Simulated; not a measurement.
HgS:

```
Hg S
1.0
     0.00000    2.79076    2.79076
     2.79076    0.00000    2.79076
     2.79076    2.79076    0.00000
Hg S
1 1
Direct
  0.00000 0.00000 0.00000
  0.50000 0.50000 0.50000
```

Measurements of this composition are mostly on another form, of space group No. 152.

| Property | Result |
| --- | --- |
| Program | unnamed code |
| Task | relaxation of cell and atoms |
| Functional | PBEsol |
| Dispersion | D3(BJ) |
| Potentials or basis | built-in PAW |
| Cutoff | 420 eV (not typed: the program's choice for these potentials) |
| k mesh | 8 × 8 × 8 |
| Occupations | fermi-dirac, width 0.05 eV |
| Spin | no spin polarisation |

At the start: volume 21.74 Å³/atom.

Task: How do energy, volume and symmetry change on relaxing?

Result: It ends after 6 steps and the volume is 19.56 Å³/atom (-10.0 %); space group Fm-3m (No. 225, to 0.05 Å).

The path:
```csv
step,energy change (eV),largest force (eV/Å),volume (Å³)
1,0.0000,0.0000,43.47
2,-0.0889,0.0000,37.42
3,-0.1107,0.0000,39.53
4,-0.1119,0.0000,39.16
5,-0.1119,0.0000,39.13
6,-0.1111,0.0000,39.13
```

Final structure:
```cif
data_structure
_symmetry_space_group_name_H-M 'P 1'
_symmetry_Int_Tables_number 1
_cell_length_a 3.8107
_cell_length_b 3.8107
_cell_length_c 3.8107
_cell_angle_alpha 60.000
_cell_angle_beta 60.000
_cell_angle_gamma 60.000
_cell_volume 39.13
loop_
_atom_site_label
_atom_site_type_symbol
_atom_site_fract_x
_atom_site_fract_y
_atom_site_fract_z
_atom_site_occupancy
Hg1 Hg 0.00000 0.00000 0.00000 1
S1 S 0.50000 0.50000 0.50000 1
```

Caveat: the plane-wave basis is chosen anew once the cell has moved, so the energies of steps on either side of that aren't comparable; the PAW data sets come from PBE, with cores solved anew for the run's functional, which leaves a small shift of forces and pressure.

Timing: the PBEsol+D3(BJ) cell relaxation behind this (2 atoms in its input) took 5.6 s (wall time) on 2 threads of Arm Neoverse N1, with a peak memory of 0.31 GiB. Launch command: `dft run input.yaml --threads 2 --pin off --max-ram 5632MiB --backend cpu --events-out ev --progress --plain --runs-dir out`. The host was shared, and the program was a development build.
